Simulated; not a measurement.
## BePd: single point with PBE

Crystal: BePd.

```
CELL_PARAMETERS angstrom
2.81300 0.00000 0.00000
0.00000 2.81300 0.00000
0.00000 0.00000 2.81300
ATOMIC_POSITIONS crystal
Pd 0.50000 0.50000 0.50000
Be 0.00000 0.00000 0.00000
```

* Program: an electronic-structure code
* Task: single point
* Functional: PBE
* Potentials or basis: all-electron LAPW, scalar-relativistic
* Cutoff: 254 eV (chosen from the basis error)
* Basis error allowed: 0.001 eV/atom
* k mesh: 9 × 9 × 9
* Occupations: fermi-dirac, width 0.05 eV
* Spin: no spin polarisation

```yaml
Pressure: 2.9 GPa
Band_gap_on_the_k_mesh: none (metal or under the smearing width)
```

Levels at points of the mesh, in eV from the Fermi level:
```tsv
k point	band 12	band 13	band 14	band 15	band 16	band 17	band 18	band 19	band 20
(0.00, 0.00, 0.00)	-5.67	-5.67	-2.42	-2.42	-2.42	5.28	5.28	5.28	14.15
```

Wall time 6.2 s on 1 thread of Arm Neoverse V2 (shared host), peak memory 0.26 GiB.
